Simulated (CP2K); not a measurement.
Runs of CP2K 2026.2 on CSO. The structure is trigonal, space group R3m (No. 160). The conventional cell has a = 6.588 Å, b = 6.588 Å, c = 6.071 Å, α = 90.00°, β = 90.00°, γ = 120.00°. Around S (site symmetry 3m) lie 1 C at 1.56 Å. O (site symmetry 3m) has 1 C at 1.18 Å as nearest neighbours. C (site symmetry 3m) is surrounded by 1 O at 1.18 Å. The cell comes from a database or a generator and needn't be the stable form of this composition.

| level | potentials or basis | smearing | EPS_DEFAULT | NGRIDS | points a segment of the path (NPOINTS) | bands added on the path | CUTOFF of the grids | gap on the mesh (eV) | pressure (GPa) | largest force (eV/Å) |
| --- | --- | --- | --- | --- | --- | --- | --- | --- | --- | --- |
| r2SCAN | POTENTIAL_UZH S GTH-SCAN-q6, O GTH-SCAN-q6, C GTH-SCAN-q4; TZVP-MOLOPT-SCAN-GTH basis | fermi-dirac 0.05 eV | 1.0E-10 | 5 | 6 | 6 | 850 Ry | 5.42 | -1.2 | - |
| PBEsol | POTENTIAL_UZH S GTH-PBE-q6, O GTH-PBE-q6, C GTH-PBE-q4; TZVP-MOLOPT-PBE-GTH basis | fermi-dirac 0.1 eV | 1.0E-9 | 4 | 8 | 6 | 600 Ry | 4.94 | 0.6 | 0.60 |
| LDA | GTH_POTENTIALS S GTH-PADE-q6, O GTH-PADE-q6, C GTH-PADE-q4; TZVP-MOLOPT-PBE-GTH basis | fermi-dirac 0.0259 eV | 1.0E-9 | 4 | 10 | 6 | 600 Ry | 4.86 | (b) | (a) |
| TB-mBJ | POTENTIAL_UZH S GTH-PBE-q6, O GTH-PBE-q6, C GTH-PBE-q4; TZVP-MOLOPT-PBE-GTH basis | fermi-dirac 0.0259 eV | 1.0E-10 | 4 | 6 | 4 | 850 Ry | 5.37 | - | - |

Alike in all rows: task band structure; no spin polarisation; cell as given; k mesh 7 × 7 × 7.

Fill in the values left out.

(a) 0.79; (b) -1.6.

Caveats: the basis of atomic orbitals isn't converged, which shifts pressures, moduli and gaps; the potentials were made for another functional, which shifts forces and pressure (some runs); the forces don't sum to zero, a sign of grid noise (some runs); this is a model potential without an energy functional, so only levels have meaning (some runs).

Runs at the PBE level aren't shown here.

Wall times with 3 atoms in the input: LDA band structure, 18 s; PBEsol band structure, 22 s; r2SCAN band structure, 44 s; TB-mBJ band structure, 1.9 min. They ran on one thread of Intel Xeon Platinum 8259CL (Skylake/Cascade Lake). Launch command: `OMP_NUM_THREADS=1 cp2k.psmp -i cso_bands.inp -o cso_bands.out`. The times give a sense of scale, and aren't a controlled comparison. The hosts were shared with other jobs.
